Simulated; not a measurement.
The system is Cu3Pt.

```
CELL_PARAMETERS angstrom
3.71000 0.00000 0.00000
0.00000 3.71000 0.00000
0.00000 0.00000 3.71000
ATOMIC_POSITIONS crystal
Pt 0.00000 0.00000 0.00000
Cu 0.50000 0.50000 0.00000
Cu 0.50000 0.00000 0.50000
Cu 0.00000 0.50000 0.50000
```

Base run:

| Quantity | Value |
| --- | --- |
| Program | unnamed code |
| Functional | PBEsol |
| Potentials or basis | all-electron LAPW, scalar-relativistic |
| Cutoff | 271 eV |
| Density cutoff | 1083 eV |
| Basis error allowed | 0.002 eV/atom |
| k mesh | 7 × 7 × 7 |
| Occupations | fermi-dirac, width 0.05 eV |
| Spin | no spin polarisation |

Its results: pressure -6.1 GPa.

Q: After a change of settings the same cell gave: pressure -12.0 GPa. Which change was it?
A. k mesh from 7 × 7 × 7 to 5 × 5 × 5
B. basis error allowed from 0.002 eV/atom to 0.001 eV/atom
C. functional from PBEsol to LDA

A: C.

LDA binds more tightly than PBEsol, so the same cell stands under less pressure.

Not every run made on this cell is shown here.

Wall-clock times with 4 atoms in the input: PBEsol single point, 15 s; PBEsol band structure (2 runs), 11 to 19 s each; LDA band structure, 19 s. They ran on 2 threads of Arm Neoverse V2. Each time covers all that its run computed. The hosts were shared with other jobs. The program was a development build.
